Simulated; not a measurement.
# BN: which shells make which states

```
B N
1.0
     0.00000    1.80750    1.80750
     1.80750    0.00000    1.80750
     1.80750    1.80750    0.00000
B N
1 1
Direct
  0.00000 0.00000 0.00000
  0.75000 0.75000 0.75000
```

Atom numbers follow the list: B1, N2.

The cell is COD entry 9008834, as deposited and not checked against the literature; nothing was relaxed.

All numbers below come from an electronic-structure code, DFT, PBE, all-electron LAPW, scalar-relativistic.

Numerical set-up: a Γ-centred 13×13×13 k mesh, Fermi–Dirac smearing of 0.03 eV, basis error target 1 meV/atom, no spin polarisation.

Weights are projections on a minimal set of Löwdin-orthogonalised atomic shells, summed over atoms of an element; the rest lies outside that basis, and weights on diffuse cation s shells are inflated where empty shells are missing from it. Energies are in eV from the valence-band top.

Points: Γ (0.000, 0.000, 0.000), K (-0.375, 0.000, 0.375).

| state | character |
| --- | --- |
| Γ, 0.00 eV (×3) | ? |
| K, -8.13 eV | ? |
| K, -7.66 eV | ? |
| K, -4.08 eV | ? |

(1) Fill in "character" for the row "K, -4.08 eV".

(2) What belongs in the row "Γ, 0.00 eV (×3)", column "character"?

(3) Fill in "character" for the row "K, -7.66 eV".

(4) Fill in "character" for the row "K, -8.13 eV".

Results:

(1) N 2p 68 %, B 2p 32 %.

(2) N 2p 89 %, B 2p 10 %.

(3) N 2p 58 %, B 2p 41 %.

(4) N 2p 68 %, B 2s 29 %.

Run time: the run behind this (2 atoms in its input) took 13 s of wall time on one thread (processor not recorded). Launch command: `dft run input.yaml --threads 1 --pin off --max-ram 2048MiB --backend cpu --events-out ev --progress --plain --runs-dir out`. The program was a development build.
